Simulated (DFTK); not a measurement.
SnSe under changes of volume

One of the cells (27.271 Å³/atom); the others are scaled copies at fixed shape and fractional positions:

```xyz
2
Lattice="0.0000 3.0100 3.0100 3.0100 0.0000 3.0100 3.0100 3.0100 0.0000" Properties=species:S:1:pos:R:3 pbc="T T T"
Sn    0.0000    0.0000    0.0000
Se    3.0100    3.0100    3.0100
```

Measurements of this composition are mostly on another form, of space group No. 62.

```yaml
Program: DFTK 0.8.2
Functional: TASK
Potentials_or_basis: cp2k.nc.sr.pbe.v0_1.semicore.gth (PBE, GTH)
Cutoff: 1061 eV
k_mesh: 5 × 5 × 5
Occupations: fermi-dirac, width 0.05 eV
Spin: no spin polarisation
```

| volume (Å³/atom) | energy over the lowest point (meV/atom) | pressure (GPa) |
| --- | --- | --- |
| 25.635 | ? | ? |
| 26.180 | 60.99 | 6.5 |
| 26.725 | 41.05 | 5.2 |
| 27.271 | 25.36 | 4.0 |
| 27.816 | 13.52 | 2.9 |
| 28.362 | 5.19 | 2.0 |
| 28.907 | 0.00 | 1.1 |

Task: What does the run at 25.635 Å³/atom give?

Result: Energy over the lowest point 85.66 meV/atom; pressure 8.0 GPa.

Worked out: A Birch-Murnaghan fit of order 3 (a polynomial in V^(-2/3)) to the other rows has its minimum at 29.66 Å³/atom, just outside them, with B0 = V·E''(V) = 40 GPa and B' = 4.4. It gives 85.64 meV/atom at 25.635 Å³/atom, against the run's 85.66, and -dE/dV = 8.0 GPa, against 8.0.

Energies are extrapolated to zero smearing.

Caveats: the minimum lies near or beyond the end of the volumes run; GTH potentials come without recommended cutoffs, and this one wasn't checked for convergence; the potentials were made for another functional, which shifts forces and pressure.

Timing: 7 timed runs behind this (TASK single point; inputs of 2 atoms) took 44 to 51 s of wall time each (median 45 s), on one thread of Intel Xeon Platinum 8488C (Sapphire Rapids). Launch command: `julia --threads=1 run.jl`. The hosts were shared with other jobs.
